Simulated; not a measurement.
ZnCl2 (started from an entry of an open crystallographic database), relaxed with r2SCAN+rVV10. It is tetragonal, P4_2/nmc (No. 137); a = 3.657 Å, c = 10.575 Å in the conventional setting, 23.58 Å³ an atom. Around Zn lie 4 Cl at 2.27 Å; around Cl lie 2 Zn at 2.27 Å.

The axes x, y and z are those of this cell:
```
Zn Cl
1.0
     3.65744    0.00000    0.00000
     0.00000    3.65744    0.00000
     0.00000    0.00000   10.57530
Zn Cl
2 4
Direct
  0.00000 0.00000 0.00000
  0.50000 0.50000 0.50000
  0.00000 0.50000 0.12769
  0.00000 0.50000 0.62769
  0.50000 0.00000 0.37231
  0.50000 0.00000 0.87231
```

Unstrained: The PBE gap is direct at Γ: 3.868 eV. With r2SCAN the gap is 4.484 eV and direct, at Γ. The HSE06 gap is direct at Γ: 5.409 eV. Meshes: PBE 8×8×4, r2SCAN 8×8×4, HSE06 4×4×2. Strains are changes of length per length. After each strain the atoms were relaxed again with r2SCAN+rVV10 in this cell and within any symmetry left, so distortions that break it or need a larger cell weren't tested; points keep the names that they have in the unstrained zone. No spin polarisation and no zero-point or thermal motion.

(1) For epitaxial +5.12 % in the xy plane, how far does the free direction move, and what happens to the gap?

(2) Estimate what uniaxial -1.14 % along z, other directions held does to the gap.

(3) Apply uniaxial +0.46 % along y, other directions held. How far does the gap move, against the unstrained cell?

(4) Order the strained cells by their HSE06 gap, smallest first.
A. uniaxial -1.14 % along z, other directions held
B. epitaxial +5.12 % in the xy plane
C. uniaxial +0.46 % along y, other directions held

Answers

(1) The normal strain at zero normal stress is -7.89 %, 1.54 of the in-plane strain with the sign turned. PBE: the gap goes from 3.868 to 3.602 eV (-0.266 eV). r2SCAN: the gap goes from 4.484 to 4.208 eV (-0.276 eV). HSE06: the gap goes from 5.409 to 5.123 eV (-0.286 eV).

(2) PBE: the gap goes from 3.868 to 3.859 eV (-0.009 eV). r2SCAN: the gap goes from 4.484 to 4.477 eV (-0.007 eV). HSE06: the gap goes from 5.409 to 5.402 eV (-0.007 eV).

(3) PBE: the gap goes from 3.868 to 3.854 eV (-0.014 eV). r2SCAN: the gap goes from 4.484 to 4.469 eV (-0.015 eV). HSE06: the gap goes from 5.409 to 5.395 eV (-0.014 eV).

(4) B (5.12 eV), C (5.39 eV), A (5.40 eV).

The meshes of the hybrids are coarse, so their gaps aren't converged to the digits shown.

Wall-clock times with 6 atoms in the input: PBE single point (4 runs), 3.4 to 5.9 s each; r2SCAN single point (4 runs), 8.3 to 14 s each; HSE06 single point (4 runs), 42 to 55 s each. They ran on 4 threads of Arm Neoverse V2. Launch command: `dft run input.yaml --threads 4 --pin off --max-ram 4608MiB --backend cpu --events-out ev --progress --plain --runs-dir out`. Each time covers all that its run computed. The hosts were shared, and the program was a development build.
